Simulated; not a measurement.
The system is Ru.

```
CELL_PARAMETERS angstrom
2.70580 0.00000 0.00000
-1.35290 2.34329 0.00000
0.00000 0.00000 4.28190
ATOMIC_POSITIONS crystal
Ru 0.66667 0.33333 0.75000
Ru 0.33333 0.66667 0.25000
```

Base run:

```yaml
Program: an electronic-structure code
Functional: PBE
Potentials_or_basis: all-electron LAPW, scalar-relativistic
Cutoff: 281 eV (chosen from the basis error)
Basis_error_allowed: 0.001 eV/atom
k_mesh: 11 × 11 × 6
Occupations: fermi-dirac, width 0.05 eV
Spin: no spin polarisation
```

Its results: pressure 4.5 GPa.

The run is repeated on the same cell with these changes: functional from PBE to r2SCAN. What comes out?

Pressure -1.9 GPa.

Of two timed runs behind this, the shorter needed 49 s of wall time and the longer 51 s, on one thread of Intel Xeon at 2.5 GHz (Skylake/Cascade Lake). Shared hosts; development build.
